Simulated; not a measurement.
# YbNi2 (Fd-3m): settings compared

Aim: see how the results for YbNi2 move with the level of theory and the settings. Levels: revPBE, PBEsol, LDA. Tasks: band structure.

Program: an electronic-structure code. These are calculated values, not measurements. Logs are shortened: lines on timing, memory, paths and dates and some standing lists are left out, and cuts for length are marked.

## Step 1: The structure

Symmetry: Fd-3m, No. 227, cubic system. Conventional cell: a = 7.099 Å, b = 7.099 Å, c = 7.099 Å, α = 90.00°, β = 90.00°, γ = 90.00°. Around Yb (site symmetry -43m) lie 12 Ni at 2.94 Å and 4 Yb at 3.07 Å. Around Ni (site symmetry -3m) lie 6 Ni at 2.51 Å.

## Step 2: Band structure, revPBE, collinear spin, ferromagnetic start

input.yaml

```yaml
crystal:
  lattice:
    - [0.0, 3.5495, 3.5495]
    - [3.5495, 0.0, 3.5495]
    - [3.5495, 3.5495, 0.0]
  atoms:
    - { symbol: Yb, position: [0.75, 0.75, 0.75], spin: 1.0 }
    - { symbol: Yb, position: [0.5, 0.5, 0.5], spin: 1.0 }
    - { symbol: Ni, position: [0.125, 0.625, 0.125], spin: 1.0 }
    - { symbol: Ni, position: [0.125, 0.125, 0.625], spin: 1.0 }
    - { symbol: Ni, position: [0.625, 0.125, 0.125], spin: 1.0 }
    - { symbol: Ni, position: [0.125, 0.125, 0.125], spin: 1.0 }
hamiltonian:
  xc: revpbe
  pseudopotentials: { kind: paw }
magnetization:
  spin_polarized: true
kpoints:
  mp_grid: { grid: [7, 7, 7] }
  band_path:
    path:
      - [[0.0, 0.0, 0.0], [0.5, 0.0, 0.5], [0.5, 0.25, 0.75], [0.375, 0.375, 0.75], [0.0, 0.0, 0.0], [0.5, 0.5, 0.5], [0.625, 0.25, 0.625], [0.5, 0.25, 0.75], [0.5, 0.5, 0.5], [0.375, 0.375, 0.75]]
      - [[0.625, 0.25, 0.625], [0.5, 0.0, 0.5]]
    npoints: 14
scf:
  occupations: { method: fermi_dirac, width: 0.05 }
  n_extra_bands: 15
output:
  forces: true
  stress: true
  eigenvalues: true
  fatbands: true
  write_density: true
  write_potential: true
  elf: true
  volumetric_format: npy
```

Potentials or basis: built-in PAW.

On the command line:

```
$ dft run input.yaml --threads 2 --pin off --max-ram 5632MiB --backend cpu --events-out ev --progress --plain --runs-dir out
```

Output:

```text
Warning: the band count 75 (scf.n_extra_bands) hosts the net moment |M| = 6.0000 μB (N_el = 120) but caps the reachable moment at 2·n_bands − N_el = 30.0000 μB, below the 76 bands that the automatic rule leaves for it — a moment growing past the seed, or the majority channel's smearing tail, pins there with fewer empty majority states than that count leaves; raise or omit scf.n_extra_bands unless the cap is intended
Warning: where an SCF of this run starts from atoms to list the orders of its open shells, Yb (sites 0, 1, from 0) starts with 0.44 μB on its 4f shell and 0.44 μB on its 5d shell, in the place of the 1.00 μB that the deck gives it: its open shells can hold no more by Hund's first rule. To start from spheres of the given moment, type scf.initial_density.shell_occupations: []
Warning: RAYON_NUM_THREADS=2 ignored (pool sized by the plan → 2); use --threads N
Yb: projections on atomic orbitals take those of the free atom [Kr 4d10] 4f14 5s2 5p6 5d0 6s2, of charge +0.00 (hamiltonian.pseudopotentials.projection_atoms); the dataset's partial waves leave at most 1.5e-4 of an orbital's norm unspanned inside its sphere
scf.n_extra_bands = 15 over 60 filled bands (N_el = 120.0): the run solves 75 bands
Engine: dft, x86_64-unknown-linux-gnu
Pseudopotentials: kind: paw
Pseudopotential: Yb, paw, valence charge 24, recommended cutoff 420 eV (normal), Yb.paw
Pseudopotential: Ni, paw, valence charge 18, recommended cutoff 420 eV (normal), Ni.paw
Functional definition: revPBE
  parameter kappa = 1.245
  parameter beta = 0.06672455060314922
  exchange = pbe_x(kappa = kappa, mu = beta*pi^2/3)
  correlation = pbe_c(beta = beta)
Crystal: 6 atoms, lattice volume = 89.440 Å³
Basis set: ecut = 420 eV, 1807 PW (Γ), exchange–correlation on 72×72×72 points (8 copies of the dense FFT grid, shifted against one another)
Bands: 75, of which v1, the nominal top of the filled ones, is band 60 counted from 1 (59 counted from 0)
Symmetry: 48 space group operations
Space group: Fd-3m (ITA 227), of the structure as read, at distance tolerance 4.5e-5 Å
Magnetic group: BNS 227.128 (UNI 1630), of the structure as read, at distance tolerance 4.5e-5 Å
[... 63 lines left out ...]
  E_local      = -24555.149607  (includes V_loc(G=0)·N_el)
  E_nonlocal   = 3610.797043
  E_hartree    = 10483.728022
  E_xc         = -676.464579
  E_vxc        = -857.091711  (∫ρ·V_xc dr)
  E_paw        = -21246.955336  (= ΣΔE_a)
  E_vpaw       = -1849.609271  (= ΣTr[D̂ρ^β])
  E_aug_tail   = 0.002126  (compensation charges beyond the density's cutoff)
  E_ewald      = -20462.698318
  E_core_change = -0.332954  (= ΣΔE_core)
  E_smearing   = -0.106757  (= −TS)
  E_closure    = 0.000000  (closes the sum)
  Σ components = -50982.288185   (vs F -50982.288185, Δ=0.00e0)
--- Forces (eV/Å), atoms counted from 1 ---
  atom   1  Yb     0.00000000     0.00000000     0.00000000
  atom   2  Yb    -0.00000000     0.00000000     0.00000000
  atom   3  Ni     0.00000000    -0.00000000    -0.00000000
  atom   4  Ni     0.00000000    -0.00000000     0.00000000
  atom   5  Ni     0.00000000    -0.00000000     0.00000000
  atom   6  Ni     0.00000000    -0.00000000     0.00000000
  max |Σ_I F_I| component: 1.30e-18 eV/Å
--- Stress (GPa, compression-positive) ---
        4.979856      -0.000000      -0.000000
       -0.000000       4.979856       0.000000
       -0.000000      -0.000000       4.979856
  P = ⅓ Tr σ = 4.9799 GPa (49.799 kbar)
--- Band table (eV; the first three rows and the last of 40) ---
  k-point 0 ↑: bands = ["-85.4201", "-85.4002", "-85.4002", "-85.4002", "-45.9157", "-45.7998", "-45.7998", "-45.7998", "-45.7390", "-45.7390", "-45.7030", "-45.7030", "-45.7030", "-45.6816", "-45.6816", "-45.6816", "-33.6253", "-33.5027", "-6.1536", "-6.1536", "-6.1536", "-5.6696", "-5.6696", "-5.6696", "10.0835", "13.9184", "14.2636", "14.2636", "14.2636", "15.2144", "15.2144", "15.2698", "15.2698", "15.2698", "16.6098", "16.6098", "16.6098", "16.6705", "16.6705", "16.6705", "16.7643", "16.7643", "17.1033", "17.1301", "17.1301", "17.1301", "17.1569", "17.2146", "17.2146", "17.2146", "17.2869", "17.2869", "17.2869", "17.3572", "17.3572", "17.3572", "17.4483", "17.4483", "17.6614", "17.6614", "17.6614", "18.0956", "18.0956", "18.0956", "18.5146", "20.2382", "20.2382", "20.2382", "24.6469", "25.3622", "25.3622", "25.9151", "25.9151", "25.9151", "28.4353"]
  k-point 1 ↑: bands = ["-85.4194", "-85.4009", "-85.4002", "-85.4002", "-45.9104", "-45.8005", "-45.7979", "-45.7979", "-45.7377", "-45.7377", "-45.7076", "-45.7037", "-45.7037", "-45.6840", "-45.6840", "-45.6816", "-33.6208", "-33.5072", "-6.1655", "-6.1655", "-6.1548", "-5.6735", "-5.6571", "-5.6571", "10.3243", "13.9619", "14.2905", "14.2905", "14.3024", "15.1448", "15.2337", "15.2337", "15.2924", "15.2924", "16.4707", "16.4997", "16.4997", "16.5782", "16.5782", "16.6431", "16.7100", "16.7100", "17.0020", "17.0867", "17.1012", "17.1012", "17.1482", "17.1482", "17.1574", "17.2036", "17.2061", "17.2061", "17.2968", "17.2974", "17.2974", "17.3289", "17.3289", "17.3529", "17.6305", "17.6614", "18.0152", "18.0152", "18.1860", "18.4853", "18.4853", "20.2118", "20.2118", "20.9658", "25.0839", "25.1560", "25.1560", "25.8040", "25.9876", "25.9876", "27.1975"]
  k-point 2 ↑: bands = ["-85.4175", "-85.4028", "-85.4002", "-85.4002", "-45.8973", "-45.8028", "-45.7936", "-45.7936", "-45.7338", "-45.7338", "-45.7187", "-45.7067", "-45.7067", "-45.6892", "-45.6892", "-45.6816", "-33.6089", "-33.5190", "-6.1901", "-6.1901", "-6.1631", "-5.6760", "-5.6308", "-5.6308", "10.9992", "13.8624", "14.3641", "14.3641", "14.5019", "14.8251", "15.2753", "15.2753", "15.4003", "15.4003", "16.0408", "16.2015", "16.2193", "16.2193", "16.2682", "16.2682", "16.5895", "16.6668", "16.6668", "16.9191", "16.9191", "17.0389", "17.1238", "17.1238", "17.1775", "17.2054", "17.2054", "17.2152", "17.2493", "17.2762", "17.2762", "17.3172", "17.3172", "17.3386", "17.3390", "17.6614", "18.2910", "18.6771", "18.6771", "18.9427", "18.9427", "20.1479", "20.1479", "21.4992", "24.6735", "24.6735", "24.9432", "25.8862", "26.2597", "26.2597", "26.4657"]
  k-point 19 ↓: bands = ["-85.3699", "-85.3671", "-85.3585", "-85.3585", "-45.8097", "-45.7901", "-45.7342", "-45.7326", "-45.6964", "-45.6921", "-45.6854", "-45.6770", "-45.6651", "-45.6647", "-45.6596", "-45.6521", "-33.5544", "-33.5375", "-6.2806", "-6.2533", "-5.9642", "-5.8555", "-5.5477", "-5.5271", "12.9008", "13.3465", "14.1610", "14.5014", "14.9226", "15.0504", "15.2512", "15.2865", "15.3104", "15.3980", "15.5801", "15.7153", "15.7420", "15.8697", "16.0659", "16.0778", "16.3470", "16.4340", "16.4744", "16.5676", "16.9070", "17.0143", "17.1897", "17.1917", "17.2202", "17.2280", "17.2420", "17.2599", "17.2785", "17.3092", "17.3317", "17.3507", "17.3553", "17.3561", "17.3729", "17.3767", "17.5492", "18.0381", "19.5679", "20.0785", "20.3887", "20.4305", "21.5185", "21.5252", "22.8060", "23.2948", "23.7736", "24.1730", "26.7548", "26.7689", "27.3145"]
```

bands.tsv:

```text
[... 149 lines left out ...]
```

It took 3 min on 2 threads of Intel Xeon at 2.50GHz (Skylake/Cascade Lake), shared host; peak memory 1 GiB.

What came out:

```
Free energy            : -50982.2882 eV
Pressure               : 5.0 GPa
Band gap on the k mesh : none (metal or under the smearing width)
Net moment             : 0.20 μB per cell
Absolute moment        : 0.25 μB per cell
Site moments           : Yb +0.04; Ni +0.03 μB
```

Levels at the corners of the path, in eV from the Fermi level:
Spin up:
| point | band 57 | band 58 | band 59 | band 60 | band 61 | band 62 | band 63 | band 64 |
| --- | --- | --- | --- | --- | --- | --- | --- | --- |
| Γ | -0.12 | -0.12 | 0.09 | 0.09 | 0.09 | 0.53 | 0.53 | 0.53 |
| X | -0.29 | -0.29 | -0.24 | -0.24 | 0.37 | 0.37 | 1.71 | 1.71 |
| W | -0.25 | -0.25 | -0.23 | -0.23 | 0.12 | 0.12 | 2.31 | 2.31 |
| K | -0.26 | -0.25 | -0.25 | -0.24 | -0.06 | 0.78 | 1.55 | 2.52 |
| Γ | -0.12 | -0.12 | 0.09 | 0.09 | 0.09 | 0.53 | 0.53 | 0.53 |
| L | -0.26 | -0.21 | -0.21 | 0.09 | 1.19 | 1.52 | 1.52 | 1.74 |
| U | -0.26 | -0.25 | -0.25 | -0.24 | -0.06 | 0.78 | 1.55 | 2.52 |
| W | -0.25 | -0.25 | -0.23 | -0.23 | 0.12 | 0.12 | 2.31 | 2.31 |
| L | -0.26 | -0.21 | -0.21 | 0.09 | 1.19 | 1.52 | 1.52 | 1.74 |
| K | -0.26 | -0.25 | -0.25 | -0.24 | -0.06 | 0.78 | 1.55 | 2.52 |
| U | -0.26 | -0.25 | -0.25 | -0.24 | -0.06 | 0.78 | 1.55 | 2.52 |
| X | -0.29 | -0.29 | -0.24 | -0.24 | 0.37 | 0.37 | 1.71 | 1.71 |
Spin down:
```tsv
point	band 56	band 57	band 58	band 59	band 60	band 61	band 62	band 63	band 64	band 65
Γ	-0.18	-0.13	-0.13	0.14	0.14	0.14	0.52	0.52	0.52	0.95
X	-0.29	-0.25	-0.25	-0.21	-0.21	0.39	0.39	1.74	1.74	3.23
W	-0.22	-0.22	-0.22	-0.19	-0.19	0.15	0.15	2.32	2.32	2.87
K	-0.25	-0.22	-0.22	-0.22	-0.20	-0.03	0.79	1.57	2.53	2.88
Γ	-0.18	-0.13	-0.13	0.14	0.14	0.14	0.52	0.52	0.52	0.95
L	-0.24	-0.22	-0.17	-0.17	0.14	1.20	1.55	1.55	1.74	1.74
U	-0.25	-0.22	-0.22	-0.22	-0.20	-0.03	0.79	1.57	2.53	2.88
W	-0.22	-0.22	-0.22	-0.19	-0.19	0.15	0.15	2.32	2.32	2.87
L	-0.24	-0.22	-0.17	-0.17	0.14	1.20	1.55	1.55	1.74	1.74
K	-0.25	-0.22	-0.22	-0.22	-0.20	-0.03	0.79	1.57	2.53	2.88
U	-0.25	-0.22	-0.22	-0.22	-0.20	-0.03	0.79	1.57	2.53	2.88
X	-0.29	-0.25	-0.25	-0.21	-0.21	0.39	0.39	1.74	1.74	3.23
```

Caveat: spin-orbit coupling is left out, which moves the levels of the heavy elements; without U or exact exchange the f levels are misplaced, which can close gaps and shift moments and volumes; the PAW data sets come from PBE, with cores solved anew for the run's functional, which leaves a small shift of forces and pressure; the starting moments weren't kept. The state reached can hang on the start; a lower one may exist.

## Step 3: Band structure, PBEsol, collinear spin, ferromagnetic start

input.yaml, as its differences from that of step 2:

```diff
@@ -13,3 +13,3 @@
 hamiltonian:
-  xc: revpbe
+  xc: pbesol
   pseudopotentials: { kind: paw }
```

Potentials or basis: built-in PAW.

On the command line:

```
$ dft run input.yaml --threads 2 --pin off --max-ram 5632MiB --backend cpu --events-out ev --progress --plain --runs-dir out
```

Wall time 2.3 min (2 threads of Intel Xeon at 2.50GHz (Skylake/Cascade Lake), shared host); peak memory 1 GiB.

The run converged. Its results:

| Quantity | Value |
| --- | --- |
| Free energy | -50574.9968 eV |
| Pressure | -4.7 GPa |
| Band gap on the k mesh | none (metal or under the smearing width) |
| Net moment | 0.00 μB per cell |
| Absolute moment | 0.00 μB per cell |

Levels at the corners of the path, in eV from the Fermi level:
Spin up:
```
point  band 56  band 57  band 58  band 59  band 60  band 61  band 62  band 63  band 64  band 65
    Γ    -0.19    -0.14    -0.14     0.12     0.12     0.12     0.52     0.52     0.52     0.93
    X    -0.30    -0.27    -0.27    -0.22    -0.22     0.37     0.37     1.73     1.73     3.19
    W    -0.23    -0.23    -0.23    -0.20    -0.20     0.13     0.13     2.30     2.30     2.84
    K    -0.26    -0.23    -0.23    -0.23    -0.21    -0.04     0.77     1.55     2.51     2.85
    Γ    -0.19    -0.14    -0.14     0.12     0.12     0.12     0.52     0.52     0.52     0.93
    L    -0.25    -0.24    -0.19    -0.19     0.12     1.19     1.53     1.53     1.73     1.73
    U    -0.26    -0.23    -0.23    -0.23    -0.21    -0.04     0.77     1.55     2.51     2.85
    W    -0.23    -0.23    -0.23    -0.20    -0.20     0.13     0.13     2.30     2.30     2.84
    L    -0.25    -0.24    -0.19    -0.19     0.12     1.19     1.53     1.53     1.73     1.73
    K    -0.26    -0.23    -0.23    -0.23    -0.21    -0.04     0.77     1.55     2.51     2.85
    U    -0.26    -0.23    -0.23    -0.23    -0.21    -0.04     0.77     1.55     2.51     2.85
    X    -0.30    -0.27    -0.27    -0.22    -0.22     0.37     0.37     1.73     1.73     3.19
```
Spin down:
| point | band 57 | band 58 | band 59 | band 60 | band 61 | band 62 | band 63 | band 64 |
| --- | --- | --- | --- | --- | --- | --- | --- | --- |
| Γ | -0.14 | -0.14 | 0.12 | 0.12 | 0.12 | 0.52 | 0.52 | 0.52 |
| X | -0.27 | -0.27 | -0.22 | -0.22 | 0.37 | 0.37 | 1.73 | 1.73 |
| W | -0.23 | -0.23 | -0.20 | -0.20 | 0.13 | 0.13 | 2.30 | 2.30 |
| K | -0.23 | -0.23 | -0.23 | -0.21 | -0.04 | 0.77 | 1.56 | 2.51 |
| Γ | -0.14 | -0.14 | 0.12 | 0.12 | 0.12 | 0.52 | 0.52 | 0.52 |
| L | -0.24 | -0.19 | -0.19 | 0.12 | 1.19 | 1.53 | 1.53 | 1.73 |
| U | -0.23 | -0.23 | -0.23 | -0.21 | -0.04 | 0.77 | 1.56 | 2.51 |
| W | -0.23 | -0.23 | -0.20 | -0.20 | 0.13 | 0.13 | 2.30 | 2.30 |
| L | -0.24 | -0.19 | -0.19 | 0.12 | 1.19 | 1.53 | 1.53 | 1.73 |
| K | -0.23 | -0.23 | -0.23 | -0.21 | -0.04 | 0.77 | 1.56 | 2.51 |
| U | -0.23 | -0.23 | -0.23 | -0.21 | -0.04 | 0.77 | 1.56 | 2.51 |
| X | -0.27 | -0.27 | -0.22 | -0.22 | 0.37 | 0.37 | 1.73 | 1.73 |

Caveat: spin-orbit coupling is left out, which moves the levels of the heavy elements; without U or exact exchange the f levels are misplaced, which can close gaps and shift moments and volumes; the PAW data sets come from PBE, with cores solved anew for the run's functional, which leaves a small shift of forces and pressure; the starting moments weren't kept. The state reached can hang on the start; a lower one may exist.

(Continued in part 2 of 2.)
